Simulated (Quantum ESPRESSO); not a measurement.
# TiAu (P-6m2) in Quantum ESPRESSO: notebook, part 3 of 4

Quantum ESPRESSO 7.5. The steps go on from the part before.

## (5) Phonons, LDA

Input file pw.in:

```
&CONTROL
  calculation = 'scf'
  prefix = 'pwscf'
  outdir = './tmp'
  pseudo_dir = './pseudo'
  tprnfor = .true.
  tstress = .true.
  disk_io = 'low'
/
&SYSTEM
  ibrav = 0
  celldm(1) = 8
  nat = 2
  ntyp = 2
  ecutwfc = 45
  ecutrho = 360
  nbnd = 18
  occupations = 'smearing'
  smearing = 'gaussian'
  degauss = 0.00999582
/
&ELECTRONS
  conv_thr = 4d-10
  electron_maxstep = 120
  mixing_beta = 0.5
/
ATOMIC_SPECIES
Au   196.9666 au_lda_v1.uspp.F.UPF
Ti    47.8670 ti_lda_v1.4.uspp.F.UPF
CELL_PARAMETERS alat
  0.7054526975717   0.0000000000000   0.0000000000000
 -0.3527263487859   0.6109399572609   0.0000000000000
  0.0000000000000   0.0000000000000   1.0757308483270
ATOMIC_POSITIONS crystal
Au     0.3333333333    0.6666666667    0.5000000000
Ti     0.0000000000    0.0000000000    0.0000000000
K_POINTS automatic
8 8 5 0 0 0
```

Input file relax.in:

```
&CONTROL
  calculation = 'vc-relax'
  prefix = 'pwscf'
  outdir = './tmp'
  pseudo_dir = './pseudo'
  tprnfor = .true.
  tstress = .true.
  disk_io = 'low'
  nstep = 40
  forc_conv_thr = 0.0001
  etot_conv_thr = 1d-06
/
&SYSTEM
  ibrav = 0
  celldm(1) = 8
  nat = 2
  ntyp = 2
  ecutwfc = 45
  ecutrho = 360
  nbnd = 18
  occupations = 'smearing'
  smearing = 'gaussian'
  degauss = 0.00999582
/
&ELECTRONS
  conv_thr = 4d-10
  electron_maxstep = 120
  mixing_beta = 0.5
/
&IONS
  ion_dynamics = 'bfgs'
/
&CELL
  cell_dynamics = 'bfgs'
  press = 0
  press_conv_thr = 0.2
/
ATOMIC_SPECIES
Au   196.9666 au_lda_v1.uspp.F.UPF
Ti    47.8670 ti_lda_v1.4.uspp.F.UPF
CELL_PARAMETERS alat
  0.7054526975691  -0.0000000000000   0.0000000000000
 -0.3527263487846   0.6109399572631   0.0000000000000
  0.0000000000000   0.0000000000000   1.0757308483270
ATOMIC_POSITIONS crystal
Au     0.3333333333    0.6666666667    0.5000000000
Ti     0.0000000000    0.0000000000    0.0000000000
K_POINTS automatic
8 8 5 0 0 0
```

Input file scf2.in:

```
&CONTROL
  calculation = 'scf'
  prefix = 'pwscf'
  outdir = './tmp'
  pseudo_dir = './pseudo'
  tprnfor = .true.
  tstress = .true.
  disk_io = 'low'
/
&SYSTEM
  ibrav = 0
  celldm(1) = 8
  nat = 2
  ntyp = 2
  ecutwfc = 45
  ecutrho = 360
  nbnd = 18
  occupations = 'smearing'
  smearing = 'gaussian'
  degauss = 0.00999582
/
&ELECTRONS
  conv_thr = 1d-13
  electron_maxstep = 120
  mixing_beta = 0.5
  startingpot = 'file'
  startingwfc = 'file'
/
ATOMIC_SPECIES
Au   196.9666 au_lda_v1.uspp.F.UPF
Ti    47.8670 ti_lda_v1.4.uspp.F.UPF
CELL_PARAMETERS alat
  0.6757439989083   0.0000000000000   0.0000000000000
 -0.3378719994542   0.5852114695095   0.0000000000000
  0.0000000000000   0.0000000000000   1.0685116422014
ATOMIC_POSITIONS crystal
Au     0.3333333333    0.6666666667    0.5000000000
Ti     0.0000000000    0.0000000000    0.0000000000
K_POINTS automatic
8 8 5 0 0 0
```

Input file ph.in:

```
phonons of TiAu
&INPUTPH
  prefix = 'pwscf'
  outdir = './tmp'
  tr2_ph = 1d-18
  fildyn = 'dyn'
  niter_ph = 90
  alpha_mix(1) = 0.4
/
0.0000000000 0.0000000000 0.0000000000
```

Input file dynmat.in:

```
&INPUT
  fildyn = 'dyn'
  asr = 'crystal'
  filout = 'dynmat.disp'
  fileig = 'dynmat.eig'
/
```

Input file relax_v0.99.in:

```
&CONTROL
  calculation = 'relax'
  prefix = 'pwscf'
  outdir = './tmp'
  pseudo_dir = './pseudo'
  tprnfor = .true.
  tstress = .true.
  disk_io = 'low'
  nstep = 30
  forc_conv_thr = 0.0001
  etot_conv_thr = 1d-06
/
&SYSTEM
  ibrav = 0
  celldm(1) = 8
  nat = 2
  ntyp = 2
  ecutwfc = 45
  ecutrho = 360
  nbnd = 18
  occupations = 'smearing'
  smearing = 'gaussian'
  degauss = 0.00999582
/
&ELECTRONS
  conv_thr = 1d-13
  electron_maxstep = 120
  mixing_beta = 0.5
/
&IONS
  ion_dynamics = 'bfgs'
/
ATOMIC_SPECIES
Au   196.9666 au_lda_v1.uspp.F.UPF
Ti    47.8670 ti_lda_v1.4.uspp.F.UPF
CELL_PARAMETERS alat
  0.6734839686631   0.0000000000000   0.0000000000000
 -0.3367419843315   0.5832542259063   0.0000000000000
  0.0000000000000   0.0000000000000   1.0649379979693
ATOMIC_POSITIONS crystal
Au     0.3333333333    0.6666666667    0.5000000000
Ti     0.0000000000    0.0000000000    0.0000000000
K_POINTS automatic
8 8 5 0 0 0
```

Input file ph_v0.99.in:

```
phonons at 0.99 of the volume
&INPUTPH
  prefix = 'pwscf'
  outdir = './tmp'
  tr2_ph = 1d-18
  fildyn = 'dyn_v0.99'
  niter_ph = 90
  alpha_mix(1) = 0.4
/
0.0000000000 0.0000000000 0.0000000000
```

Input file relax_v1.01.in:

```
&CONTROL
  calculation = 'relax'
  prefix = 'pwscf'
  outdir = './tmp'
  pseudo_dir = './pseudo'
  tprnfor = .true.
  tstress = .true.
  disk_io = 'low'
  nstep = 30
  forc_conv_thr = 0.0001
  etot_conv_thr = 1d-06
/
&SYSTEM
  ibrav = 0
  celldm(1) = 8
  nat = 2
  ntyp = 2
  ecutwfc = 45
  ecutrho = 360
  nbnd = 18
  occupations = 'smearing'
  smearing = 'gaussian'
  degauss = 0.00999582
/
&ELECTRONS
  conv_thr = 1d-13
  electron_maxstep = 120
  mixing_beta = 0.5
/
&IONS
  ion_dynamics = 'bfgs'
/
ATOMIC_SPECIES
Au   196.9666 au_lda_v1.uspp.F.UPF
Ti    47.8670 ti_lda_v1.4.uspp.F.UPF
CELL_PARAMETERS alat
  0.6779890120840   0.0000000000000   0.0000000000000
 -0.3389945060302   0.5871557079523   0.0000000000000
  0.0000000000000   0.0000000000000   1.0720615408436
ATOMIC_POSITIONS crystal
Au     0.3333333333    0.6666666667    0.5000000000
Ti     0.0000000000    0.0000000000    0.0000000000
K_POINTS automatic
8 8 5 0 0 0
```

Input file ph_v1.01.in:

```
phonons at 1.01 of the volume
&INPUTPH
  prefix = 'pwscf'
  outdir = './tmp'
  tr2_ph = 1d-18
  fildyn = 'dyn_v1.01'
  niter_ph = 90
  alpha_mix(1) = 0.4
/
0.0000000000 0.0000000000 0.0000000000
```

Potentials or basis: GBRV 1.5 LDA.

On the command line:

```
> OMP_NUM_THREADS=1 pw.x -in pw.in > pw.out
> OMP_NUM_THREADS=1 pw.x -in relax.in > relax.out
> OMP_NUM_THREADS=1 pw.x -in scf2.in > scf2.out
> OMP_NUM_THREADS=1 ph.x -in ph.in > ph.out
> OMP_NUM_THREADS=1 dynmat.x -in dynmat.in > dynmat.out
> OMP_NUM_THREADS=1 pw.x -in relax_v0.99.in > relax_v0.99.out
> OMP_NUM_THREADS=1 ph.x -in ph_v0.99.in > ph_v0.99.out
> OMP_NUM_THREADS=1 pw.x -in relax_v1.01.in > relax_v1.01.out
> OMP_NUM_THREADS=1 ph.x -in ph_v1.01.in > ph_v1.01.out
```

pw.out:

```text
This program is part of the open-source Quantum ESPRESSO suite
     for quantum simulation of materials; please cite
         "P. Giannozzi et al., J. Phys.:Condens. Matter 21 395502 (2009);
         "P. Giannozzi et al., J. Phys.:Condens. Matter 29 465901 (2017);
         "P. Giannozzi et al., J. Chem. Phys. 152 154105 (2020);
     in publications or presentations arising from this work. More details at

     Message from routine setup:
     using ibrav=0 with symmetry is DISCOURAGED, use correct ibrav instead

     G-vector sticks info
     --------------------
     sticks:   dense  smooth     PW     G-vecs:    dense   smooth      PW
     Sum         793     385    121                27315     9637    1701

     Using Slab Decomposition

     bravais-lattice index     =            0
     lattice parameter (alat)  =       8.0000  a.u.
     unit-cell volume          =     237.3778 (a.u.)^3
[... 268 lines left out ...]

   -42.4896 -19.1411 -18.7750 -18.7750   5.3523   7.8998   9.2796   9.2796
    10.2189  10.2189  13.0082  14.1014  14.7388  14.7388  16.1270  16.1270
    20.3621  27.9830
[... 171 lines left out ...]
   -42.4218 -19.1061 -19.0766 -18.9974   8.3794   8.6622   9.0491   9.1887
     9.7090  13.1810  13.3917  13.8644  14.4234  15.8624  17.5152  18.4323
    19.8805  21.0954

     the Fermi energy is    13.9436 ev

!    total energy              =    -234.17876579 Ry
     estimated scf accuracy    <          3.9E-11 Ry
     smearing contrib. (-TS)   =      -0.00265396 Ry
     internal energy E=F+TS    =    -234.17611183 Ry

     The total energy is F=E-TS. E is the sum of the following terms:
     one-electron contribution =     -32.02725315 Ry
     hartree contribution      =      33.18947142 Ry
     xc contribution           =     -79.86564891 Ry
     ewald contribution        =    -155.47268120 Ry

     convergence has been achieved in  17 iterations

     negative rho (up, down):  4.363E-04 0.000E+00

     Forces acting on atoms (cartesian axes, Ry/au):

     atom    1 type  1   force =     0.00000000    0.00000000    0.00000000
     atom    2 type  2   force =     0.00000000    0.00000000    0.00000000

     Total force =     0.000000     Total SCF correction =     0.000000

     Computing stress (Cartesian axis) and pressure

     negative rho (up, down):  4.363E-04 0.000E+00
          total   stress  (Ry/bohr**3)                   (kbar)     P=     -115.55
  -0.00075003  -0.00000000   0.00000000         -110.33       -0.00        0.00
  -0.00000000  -0.00075003   0.00000000           -0.00     -110.33        0.00
   0.00000000  -0.00000000  -0.00085640            0.00       -0.00     -125.98

=------------------------------------------------------------------------------=
   JOB DONE.
=------------------------------------------------------------------------------=
```

scf2.out:

```text
This program is part of the open-source Quantum ESPRESSO suite
     for quantum simulation of materials; please cite
         "P. Giannozzi et al., J. Phys.:Condens. Matter 21 395502 (2009);
         "P. Giannozzi et al., J. Phys.:Condens. Matter 29 465901 (2017);
         "P. Giannozzi et al., J. Chem. Phys. 152 154105 (2020);
[... 369 lines left out ...]
  -0.00000000  -0.00000199   0.00000000           -0.00       -0.29        0.00
   0.00000000   0.00000000  -0.00000013            0.00        0.00       -0.02

=------------------------------------------------------------------------------=
   JOB DONE.
=------------------------------------------------------------------------------=
```

Wall time 13 min (1 thread of AMD EPYC 7R43 (Zen 3), shared host); peak memory 0.22 GiB.

Results:

- Free energy: -3186.2848 eV
- Relaxed volume: 16.03 Å³/atom
- Relaxed cell: a = 2.861 Å, b = 2.861 Å, c = 4.523 Å, α = 90.00°, β = 90.00°, γ = 120.00°
- Space group after relaxing (to 0.05 Å): P-6m2 (No. 187)
- Pressure after relaxing: 0.0 GPa
- Band gap on the k mesh: none (metal or under the smearing width)
- Highest phonon frequency at Γ: 228 cm⁻¹

Step by step:
```csv
step,energy change (eV),largest force (eV/Å),pressure (GPa),volume (Å³)
1,0.0000,0.0000,-11.55,35.18
2,-0.1023,0.0000,-4.15,33.14
3,-0.1145,0.0000,0.77,32.09
4,-0.1161,0.0000,0.13,32.19
5,-0.1182,0.0000,-0.24,32.22
6,-0.1205,0.0000,-0.34,32.17
7,-0.1213,0.0000,-0.10,32.06
8,-0.1213,0.0000,-0.06,32.07
9,-0.1213,0.0000,-0.02,32.06
10,-0.1213,0.0000,-0.01,32.06
```

Final structure:
```
Au Ti
1.0
     2.86071    0.00000    0.00000
    -1.43035    2.47744    0.00000
     0.00000    0.00000    4.52346
Au Ti
1 1
Direct
  0.33333 0.66667 0.50000
  0.00000 0.00000 0.00000
```

Levels at points of the mesh, in eV from the Fermi level:
```
            k point  band 9  band 10  band 11  band 12  band 13  band 14  band 15  band 16
 (0.00, 0.00, 0.00)   -3.79    -3.79    -1.15    -0.16     0.94     0.94     2.59     2.59
(0.00, -0.50, 0.00)   -2.42    -2.32    -0.84    -0.51     1.18     2.56     3.69     4.68
```

Phonon frequencies in cm⁻¹ (negative: imaginary):
| q point | frequencies |
| --- | --- |
| (0.000, 0.000, 0.000) | -7 -7 -7 125 125 228 |

Mode Grüneisen parameters of phonons at Γ, in order of frequency: n/a, n/a, n/a, 1.56, 1.56, 2.83

Optical modes at Γ, degenerate ones joined:
| cm⁻¹ | components | symmetry | active in |
| --- | --- | --- | --- |
| 125 | 2 | E' | IR and Raman |
| 228 | 1 | A''2 | IR |

Frequencies at 99 % and 101 % of the volume (pressures 1.7 and -1.6 GPa), ions relaxed:
```
mode  99 % (cm⁻¹)  101 % (cm⁻¹)  Grüneisen parameter
   4        127.2         123.3                 1.56
   5        127.2         123.3                 1.56
   6        234.5         221.6                 2.83
```

Caveat: the mesh is thin for the phonons of a metal. Spin-orbit coupling is left out, which matters for the levels of Au.

(Continued in part 4 of 4.)
